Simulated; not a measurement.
# Settings compared: Sr₂CoMoO₆

The command:

```bash
dft run input.yaml --threads 1 --pin off --max-ram 2560MiB --backend cpu --events-out ev --progress --plain --runs-dir out
```

The input file (plane waves):

```yaml
crystal:
  lattice:
    - [0.0, 3.989044, 3.989044]
    - [3.989044, 0.0, 3.989044]
    - [3.989044, 3.989044, 0.0]
  atoms:
    - { symbol: Mo, position: [0.0, 0.0, 0.0] }
    - { symbol: O, position: [0.75, 0.25, 0.25] }
    - { symbol: O, position: [0.25, 0.75, 0.25] }
    - { symbol: O, position: [0.25, 0.75, 0.75] }
    - { symbol: O, position: [0.75, 0.25, 0.75] }
    - { symbol: O, position: [0.25, 0.25, 0.75] }
    - { symbol: O, position: [0.75, 0.75, 0.25] }
    - { symbol: Co, position: [0.5, 0.5, 0.5] }
    - { symbol: Sr, position: [0.25, 0.25, 0.25] }
    - { symbol: Sr, position: [0.75, 0.75, 0.75] }
  symmetry: { tolerance: 0.0003 }
kpoints:
  mp_grid: { grid: [4, 4, 4], shift: [0, 0, 0] }
magnetization:
  spin_polarized: false
scf:
  occupations: { method: fermi_dirac }
hamiltonian:
  pseudopotentials: { kind: paw }
  xc: pbe
basis:
  ecutwfc: 420
output:
  forces: true
  stress: true
  eigenvalues: true
```

Origin of the cell: a database entry, scaled a little.

The smearing width isn't typed, so it takes its default of 0.1 eV.

Output of this run (shortened):

```
SCF iter   1: F=—  HF=-20582.005857 eV  Δρ=5.93e-3  dr2=5.09e-2  defer=6
SCF iter   2: F=—  HF=-20582.008173 eV  Δρ=2.75e-3  dr2=1.27e-2  defer=8
SCF iter   3: F=—  HF=-20582.008147 eV  Δρ=4.16e-4  dr2=3.13e-4  defer=8
SCF iter   4: F=—  HF=-20582.008129 eV  Δρ=1.54e-4  dr2=6.31e-5  defer=8
SCF iter   5: F=—  HF=-20582.008177 eV  Δρ=9.00e-5  dr2=1.03e-5  defer=8
SCF iter   6: F=—  HF=-20582.008175 eV  Δρ=3.24e-5  dr2=2.13e-6  defer=8
SCF iter   7: F=—  HF=-20582.008175 eV  Δρ=9.70e-6  dr2=2.14e-7  defer=8
SCF iter   8: F=-20582.008175 eV  HF=-20582.008175 eV  Δρ=4.01e-6  dr2=3.39e-8
SCF 1 converged in 8 iterations: F = -20582.008175 eV  dr2 = 3.39e-8
SCF converged after 8 iterations
Free energy (F): -20582.008175 eV
Harris-Foulkes:  -20582.008175 eV  (|F-HF|=2.62e-8)
Internal energy: -20581.843426 eV  (E = F + TS)
E sigma→0 (E₀):  -20581.925800 eV
Entropy (-TS):   -0.164748 eV (-16.475 meV/atom)
Fermi energy:    11.607587 eV
--- Per-component energies (eV) ---
  E_band       = -630.766550
  E_kinetic    = 2416.784114
  E_local      = -8305.975922  (includes V_loc(G=0)·N_el)
  E_nonlocal   = 1286.978833
  E_hartree    = 3104.429347
  E_xc         = -1128.948205
  E_vxc        = -1319.310791  (∫ρ·V_xc dr)
  E_paw        = -11048.089325  (= ΣΔE_a)
  E_vpaw       = -918.114509  (= ΣTr[D̂ρ^β])
  E_aug_tail   = 0.014739  (compensation charges beyond the density's cutoff)
  E_ewald      = -6907.037008
  E_smearing   = -0.164748  (= −TS)
  Σ components = -20582.008175   (vs F -20582.008175, Δ=0.00e0)
--- Forces (eV/Å), atoms counted from 1 ---
  atom   1  Mo    -0.000000     0.000000    -0.000000
  atom   2  O     -0.860246    -0.000000     0.000000
  atom   3  O     -0.000000    -0.860246     0.000000
[… 2 lines left out …]
  atom   6  O      0.000000     0.000000    -0.860246
  atom   7  O      0.000000     0.000000     0.860246
  atom   8  Co     0.000000     0.000000     0.000000
  atom   9  Sr    -0.000000     0.000000     0.000000
  atom  10  Sr    -0.000000     0.000000     0.000000
  max |Σ_I F_I| component: 1.11e-16 eV/Å
--- Stress (GPa, compression-positive) ---
       -9.729414       0.000000       0.000000
        0.000000      -9.729414       0.000000
       -0.000000       0.000000      -9.729414
  P = ⅓ Tr σ = -9.7294 GPa (-97.294 kbar)
```

The same input was run again with these changes:

1. `scf.occupations.width` default → 0.1; `scf.occupations.method` fermi_dirac → methfessel_paxton; `magnetization` { spin_polarized: false } → { spin_polarized: true } (starts: flip); typed moments: none
2. `scf.occupations.width` default → 0.001
3. `scf.mixing.algorithm` default → anderson; `scf.mixing.beta` default → 0.7; `scf.mixing.ndim` default → 2
4. `scf.occupations.method` fermi_dirac → tetrahedron_uncorrected

| run | end | SCF iterations | P (GPa) | max force component (eV/Å) | gap on mesh (eV) | moment (μB) | ΔE(σ→0) (meV/atom) |
| --- | --- | --- | --- | --- | --- | --- | --- |
| base | converged | 8 | -9.73 | 0.860 | – | – | 0 |
| 1 | converged | 25 | -5.72 | 1.647 | none | 3.02 | -29.39 |
| 2 | converged | 11 | -9.66 | 0.913 | – | – | 1.30 |
| 3 | converged | 18 | -9.73 | 0.860 | – | – | 0.00 |
| 4 | converged | 10 | -9.65 | 0.952 | – | – | 7.42 |

Energies are compared only where functional, datasets, charge and starting cell are the same.

Caveats of the base run: no spin polarisation, so a magnetic state may lie lower; the k mesh is coarse if the cell is a metal.

Run 1: one start, so the magnetic state may not be the lowest; spin is on but no moment was typed.

The base run ran for 3.7 s on 1 thread of Intel(R) Xeon(R) Platinum 8375C CPU @ 2.90GHz (Ice Lake), with other jobs on the host, peak memory 0.48 GiB, from the program's own first density.
